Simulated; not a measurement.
Computed with an electronic-structure code, DFT PBE, scalar-relativistic, plane waves, PAW. All cells share a 420 eV cutoff and Γ-centred k meshes spaced at most about 0.3 Å⁻¹ (about 0.25 or finer for metals, 2π included). Spin is collinear.

Each guess is relaxed in cell and atoms at zero pressure, on a coarse mesh first where it starts far from rest and then on a converged one. The steps can't lower the symmetry of the start, but it can rise. Energies are static (0 K, no zero-point motion).

Two unrelaxed guesses for Ba2RuO4:

A. (collinear spin from parallel moments)

Space group P-62m (No. 189). a = 6.236 Å, b = 6.236 Å, c = 4.054 Å, α = 90.00°, β = 90.00°, γ = 120.00°
```json
{"atom": "Ba", "site": "2d", "symmetry": "-6..", "x": "0.3333", "y": "0.6667", "z": "0.5000"}
{"atom": "Ru", "site": "1a", "symmetry": "-62m", "x": "0.0000", "y": "0.0000", "z": "0.0000"}
{"atom": "O", "site": "3g", "symmetry": "m2m", "x": "0.3635", "y": "0.0000", "z": "0.5000"}
{"atom": "O", "site": "1b", "symmetry": "-62m", "x": "0.0000", "y": "0.0000", "z": "0.5000"}
```

B. (collinear spin from parallel moments)

Space group P4/mmm (No. 123). a = 4.341 Å, b = 4.341 Å, c = 7.666 Å, α = 90.00°, β = 90.00°, γ = 90.00°
```tsv
atom	site	symmetry	x	y	z
Ba	1d	4/mmm	0.5000	0.5000	0.5000
Ba	1a	4/mmm	0.0000	0.0000	0.0000
Ru	1c	4/mmm	0.5000	0.5000	0.0000
O	2g	4mm	0.0000	0.0000	0.3556
O	2f	mmm.	0.5000	0.0000	0.0000
```

**Question.** Which guess leads to the lower structure, and by how much?

**Answer.** B ends lower, by 144 meV/atom. A: P-62m at 19.5 Å³/atom → P-62m at 23.8 Å³/atom; B: P4/mmm at 20.6 Å³/atom → P4/mmm at 20.8 Å³/atom. Counting O atoms around Ba and Ru (those within 1.25 times the shortest such distance or 1.15 times the sum of covalent radii; a plus sign parts nearer from farther groups; the shortest distance is added where it is long for a bond; a slash parts the counts of unlike sites), the end of A has Ba 3, Ru 2 and the end of B has Ba 4+2/8+8 from 3.3 Å, Ru 4. The end of B holds O–O pairs (shortest 1.45 Å, as in peroxide); in the end of A the shortest O–O distance is 2.54 Å. End of A. Conventional cell: a = 7.303 Å, c = 3.608 Å. Ba has 3 O at 2.38 Å; around Ru lie 2 O at 1.80 Å; around O on a site of symmetry -62m lie 2 Ru at 1.80 Å and 3 O at 2.54 Å; 1 more site not described. End of B. Conventional cell: a = 4.625 Å, c = 6.813 Å. Ba on its first site has 8 O at 3.35 Å, 2 Ru at 3.41 Å and 8 O at 4.12 Å; Ru is surrounded by 4 O at 2.31 Å and 6 Ba at 3.27–3.41 Å; around O on a site of symmetry 4mm lie 1 O at 1.45 Å, 1 Ba at 2.68 Å and 4 Ba at 3.35 Å; 2 more sites not described.

Ends held by symmetry can be saddle points. Neither end is the lowest form computed: that has the K2NiF4 type, space group I4/mmm (No. 139), is reached from a Materials Project cell and lies 1.18 eV/atom below the better end. Another magnetic order may lie lower. Some candidate types were left out of the draw beforehand, so a known form may be missing.
